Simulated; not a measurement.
# In2Au (Fm-3m): relaxation of cell and atoms with PBEsol

Aim: the relaxation of cell and atoms of In2Au with PBEsol.

Everything below comes from runs of the program. Logs are shortened: lines on timing, memory, paths and dates and some standing lists are left out, and cuts for length are marked.

## (1) The crystal as given

It takes space group Fm-3m (No. 225, cubic). Conventional cell: a = 6.502 Å, b = 6.502 Å, c = 6.502 Å, α = 90.00°, β = 90.00°, γ = 90.00°. Au (site symmetry m-3m) has 8 In at 2.82 Å as nearest neighbours. In (site symmetry -43m) has 4 Au at 2.82 Å as nearest neighbours.

## (2) Relaxation of cell and atoms, PBEsol, target pressure 30 GPa, at which the enthalpy is minimised

input.yaml reads:

```yaml
crystal:
  lattice:
    - [0.0, 3.251, 3.251]
    - [3.251, 0.0, 3.251]
    - [3.251, 3.251, 0.0]
  atoms:
    - { symbol: Au, position: [0.0, 0.0, 0.0] }
    - { symbol: In, position: [0.75, 0.75, 0.75] }
    - { symbol: In, position: [0.25, 0.25, 0.25] }
kpoints:
  mp_grid: { grid: [7, 7, 7] }
scf:
  occupations: { method: fermi_dirac, width: 0.05 }
hamiltonian:
  xc: pbesol
  pseudopotentials: { kind: all_electron, lapw: { basis_error: 0.002 } }
output:
  forces: true
  stress: true
relax:
  f_tol: 0.02
  max_steps: 60
  cell: { p_target: 30 }
```

Potentials or basis: all-electron LAPW, scalar-relativistic.

Started as:

```sh
$ dft run input.yaml --threads 2 --pin off --max-ram 8192MiB --backend cpu --events-out ev --progress --plain --runs-dir out
```

Output:

```text
Warning: RAYON_NUM_THREADS=2 ignored (pool sized by the plan → 2); use --threads N
The last accepted step is kept in <dir> (removed where the run ends without a failure and the disk answers)
LAPW: plane waves up to 8.229 Å⁻¹, error target 2.0e-3 eV per atom; small_component_spin mean_spin; In in spheres of 1.358 Å, 21 of its electrons in bands, Dirac shells []; Au in spheres of 1.373 Å, 43 of its electrons in bands, Dirac shells [] (how accurate: hamiltonian.pseudopotentials.lapw.basis_error, Limitations)
Engine: dft, aarch64-unknown-linux-gnu
Pseudopotentials: kind: all_electron
Pseudopotential: Au, LAPW, valence charge 43, lapw/all_electron/scalar/gaussian/Au, Koelling and Harmon's equation, gaussian nucleus
Pseudopotential: In, LAPW, valence charge 21, lapw/all_electron/scalar/gaussian/In, Koelling and Harmon's equation, gaussian nucleus
Functional definition: PBEsol
  exchange = pbesol_x
  correlation = pbesol_c
Crystal: 3 atoms, lattice volume = 68.720 Å³
Basis set: ecut = 258.00383356376807 eV, 645 PW (Γ), exchange–correlation at level 2
Bands: 51, of which v1, the nominal top of the filled ones, is band 43 counted from 1 (42 counted from 0)
Symmetry: 48 space group operations
Space group: Fm-3m (ITA 225), of the structure as read, at distance tolerance 4.1e-5 Å
k-points: 20 of 343
Non-local potential: Au, projectors of the file, none
Non-local potential: In, projectors of the file, none
Initial density: superposition of atomic densities (chi_scale 0.1, normalization cell, long waves kept (reshape's long-wave potential 0.00 eV rms))
Initial wavefunctions: plane waves of lowest kinetic energy (no species holds an atomic orbital)
Functional: x = pbesol(κ = 0.804, μ = 0.12345679012345678), c = pbesol(β = 0.046)
iter 1 solved again at ethr=5.51e-4 eV; its pass at ethr=1.00e-1 eV (dr2=4.68e-1 eV) is discarded
SCF iter   1: F=—  HF=-837031.252094 eV  |F-HF|=—  |Δ(HF+E_count)|=         —  Δρ=2.75e-2  dr2=4.69e-1  ethr=5.51e-4  ⟨swp⟩=2.4  Hψ=6356  notcnv=0
preconditioner: auto → LDOS  [insulator: Δε(μ)=0.166 eV  Ē_g=15.808 eV  σ=0.050 eV  W_gap=0.66  n_scr=26 (ndim 8)  ℏωp=27.2 eV  f_vac=0.108  D(μ)=1.17/eV (n_scr^D=8)  ε∞_Penn≈4.0  β→1.0]
SCF iter   2: F=—  HF=-837031.204595 eV  |F-HF|=—  |Δ(HF+E_count)|=   4.75e-2  Δρ=8.25e-3  dr2=8.64e-2  ethr=5.51e-4  ⟨swp⟩=2.9  Hψ=3189  notcnv=0
iter 3 solved again at ethr=6.11e-6 eV; its pass at ethr=1.02e-4 eV (dr2=5.19e-3 eV) is discarded
SCF iter   3: F=—  HF=-837030.556224 eV  |F-HF|=—  |Δ(HF+E_count)|=   6.48e-1  Δρ=3.30e-3  dr2=5.19e-3  ethr=6.11e-6  ⟨swp⟩=2.0  Hψ=5326  notcnv=0
SCF iter   4: F=—  HF=-837030.540716 eV  |F-HF|=—  |Δ(HF+E_count)|=   1.55e-2  Δρ=1.46e-3  dr2=1.22e-3  ethr=6.11e-6  ⟨swp⟩=2.0  Hψ=2922  notcnv=0
SCF iter   5: F=—  HF=-837030.540673 eV  |F-HF|=—  |Δ(HF+E_count)|=   4.33e-5  Δρ=4.48e-4  dr2=1.26e-4  ethr=1.43e-6  ⟨swp⟩=2.0  Hψ=2923  notcnv=0
SCF iter   6: F=—  HF=-837030.540716 eV  |F-HF|=—  |Δ(HF+E_count)|=   4.31e-5  Δρ=6.00e-5  dr2=3.22e-6  ethr=1.48e-7  ⟨swp⟩=2.0  Hψ=2923  notcnv=0
SCF iter   7: F=—  HF=-837030.540709 eV  |F-HF|=—  |Δ(HF+E_count)|=   7.20e-6  Δρ=2.61e-5  dr2=4.82e-7  ethr=3.79e-9  ⟨swp⟩=2.0  Hψ=2924  notcnv=0
SCF iter   8: F=-837030.540709 eV  HF=-837030.540709 eV  |F-HF|=1.63e-9  |Δ(HF+E_count)|=   3.12e-7  Δρ=3.30e-6  dr2=9.72e-9  ethr=5.67e-10  ⟨swp⟩=3.0  Hψ=2997  notcnv=0
[... 52 lines left out ...]
SCF iter   3: F=—  HF=-837029.539807 eV  |F-HF|=—  |Δ(HF+E_count)|=   4.60e-8  Δρ=5.23e-6  dr2=2.25e-8  ethr=8.26e-11  ⟨swp⟩=3.0  Hψ=2983  notcnv=0
SCF iter   4: F=-837029.539807 eV  HF=-837029.539807 eV  |F-HF|=2.92e-8  |Δ(HF+E_count)|=   1.47e-7  Δρ=1.45e-6  dr2=1.32e-9  ethr=2.65e-11  ⟨swp⟩=2.2  Hψ=2870  notcnv=0
SCF 5 converged in 4 iterations: F = -837029.539807 eV  dr2 = 1.32e-9
relax step   5: F+E_penalty+E_count = -837029.53980723 eV  Δ(F+E_penalty+E_count) = +2.663e-2 eV  max|allowed force component| = 7.324e-17 eV/Å  Δτ_max = 0.0000 Å  P = +29.994 GPa  Ω = 56.011 Å³  (4 SCF iters, accepted)
iter 1 solved again at ethr=1.53e-12 eV; its pass at ethr=1.00e-1 eV (dr2=1.30e-9 eV) is discarded
SCF iter   1: F=—  HF=-837029.539811 eV  |F-HF|=—  |Δ(HF+E_count)|=         —  Δρ=1.43e-6  dr2=1.30e-9  ethr=8.68e-12 (applied; sched 1.53e-12)  ⟨swp⟩=4.2  Hψ=5004  notcnv=0
preconditioner: auto → LDOS  [insulator: Δε(μ)=0.298 eV  Ē_g=17.755 eV  σ=0.050 eV  W_gap=0.58  n_scr=14 (ndim 8)  ℏωp=30.2 eV  f_vac=0.087  D(μ)=1.10/eV (n_scr^D=8)  ε∞_Penn≈3.9  β→1.0]
SCF iter   2: F=-837029.539811 eV  HF=-837029.539811 eV  |F-HF|=4.88e-8  |Δ(HF+E_count)|=   3.04e-8  Δρ=1.71e-6  dr2=2.69e-9  ethr=1.02e-11 (applied; sched 1.53e-12)  ⟨swp⟩=3.0  Hψ=2985  notcnv=0
SCF 6 converged in 2 iterations: F = -837029.539811 eV  dr2 = 2.69e-9
relax step   6: F+E_penalty+E_count = -837029.53981096 eV  Δ(F+E_penalty+E_count) = -3.732e-6 eV  max|allowed force component| = 8.635e-17 eV/Å  Δτ_max = 0.0000 Å  P = +29.994 GPa  Ω = 56.011 Å³  stress off target by 6.22e-3 GPa  SCF on the basis re-selected at this cell (its energy is not comparable with the rows above)  (2 SCF iters)
basis re-selected at this cell: Δ(F+E_penalty+E_count) = -3.732e-6 eV, ΔP = -0.000 GPa vs the last step (what re-selecting the basis moved, after the strain that the cell walked since its last selection, with what the two solves' SCF thresholds leave and, on support functions, any second-order correction that the steps lacked; it is no measure of the basis error at this ecutwfc). This SCF's stress stands 6.22e-3 GPa from its target on what of the cell is left free (relax.cell.stress_tol is 5.00e-2 GPa) and its largest allowed force component is 8.64e-17 eV/Å (relax.f_tol is 2.00e-2 eV/Å): within both
SCF converged after 2 iterations
Free energy (F): -837029.539811 eV
Harris-Foulkes:  -837029.539811 eV  (|F-HF|=4.88e-8)
Internal energy: -837029.531391 eV  (E = F + TS)
E sigma→0 (E₀):  -837029.535601 eV
Entropy (-TS):   -0.008420 eV (-2.807 meV/atom)
Fermi energy:    21.427954 eV
--- Per-component energies (eV) ---
  E_band       = -4874.792983
  E_kinetic    = 925131.354145
  E_xc         = -18337.935232
  E_electrostatic = -1743822.950304  (all electrons and nuclei)
  E_smearing   = -0.008420  (= −TS)
  E_closure    = 0.000000  (closes the sum)
  E_atoms      = -837019.946143  (free atoms, spherical and without spin; not in F)
  Σ components = -837029.539811   (vs F -837029.539811, Δ=0.00e0)
  Basis errors (estimates in eV, not in F): energy 8.7e-4 per atom: plane waves 8.2e-4 (4.7e-4 summed), levels above the bands 1.4e-51, relativity 5.6e-8, radial functions 4.8e-5, core shells 2.2e-6; eigenvalues (radial functions only) 3.1e-6; not estimated: angular momenta, meshes, grids; target (lapw.basis_error) 2.0e-3; muffin-tin radii In 1.268 Å, Au 1.283 Å
--- Forces (eV/Å), atoms counted from 1 ---
  atom   1  Au     0.00000000     0.00000000     0.00000000
  atom   2  In    -0.00000000    -0.00000000    -0.00000000
  atom   3  In     0.00000000     0.00000000     0.00000000
  max |Σ_I F_I| component: 4.63e-17 eV/Å
--- Stress (GPa, compression-positive) ---
       29.993776       0.000000       0.000000
        0.000000      29.993776       0.000000
        0.000000       0.000000      29.993776
  P = ⅓ Tr σ = 29.9938 GPa (299.938 kbar)
--- Relaxed structure (5 steps of the walk, 5 accepted, 1 SCFs on fresh bases) ---
  F+E_penalty+E_count = -837029.53981096 eV   max|allowed force component| = 8.635e-17 eV/Å   (the final SCF, on the basis selected at the relaxed cell)
  cell:  # Å, volume = 56.0114 Å³
    - [2.5285783714218813e-33, 3.0367948543645915, 3.0367948543645915]
    - [3.0367948543645915, 5.477524934388312e-34, 3.0367948543645915]
    - [3.0367948543645915, 3.0367948543645915, 8.088903102221748e-34]
  atoms:
    - { symbol: Au, position: [-9.474985054100582e-36, 1.7060115558740102e-35, 1.608690474653464e-34] }
    - { symbol: In, position: [0.7500000000000001, 0.7500000000000001, 0.7500000000000001] }
    - { symbol: In, position: [0.25, 0.25, 0.25] }
```

Run time: 31 s. Hardware: 2 threads of Arm Neoverse V2, shared host; peak memory 0.4 GiB.

What came out:

```yaml
Free_energy: -837029.5398 eV
Relaxed_volume: 18.67 Å³/atom
Relaxed_cell: a = 4.295 Å, b = 4.295 Å, c = 4.295 Å, α = 60.00°, β = 60.00°, γ = 60.00°
Space_group_after_relaxing_to_0.05_Å: Fm-3m (No. 225)
Energy_change_on_relaxing_the_enthalpy_is_what_falls: +333.6 meV/atom
Ionic_steps: 6
Pressure_after_relaxing: 30.0 GPa
```

Step by step:
| step | energy change (eV) | largest force (eV/Å) | volume (Å³) |
| --- | --- | --- | --- |
| 1 | 0.0000 | 0.0000 | 68.72 |
| 2 | 0.5245 | 0.0000 | 59.15 |
| 3 | 1.3139 | 0.0000 | 54.50 |
| 4 | 0.9743 | 0.0000 | 56.15 |
| 5 | 1.0009 | 0.0000 | 56.01 |
| 6 | 1.0009 | 0.0000 | 56.01 |

Final structure:
```xyz
3
Lattice="0.0000 3.0368 3.0368 3.0368 0.0000 3.0368 3.0368 3.0368 0.0000" Properties=species:S:1:pos:R:3 pbc="T T T"
Au    0.0000    0.0000    0.0000
In    4.5552    4.5552    4.5552
In    1.5184    1.5184    1.5184
```

Caveat: the volume moved by over 15 %.
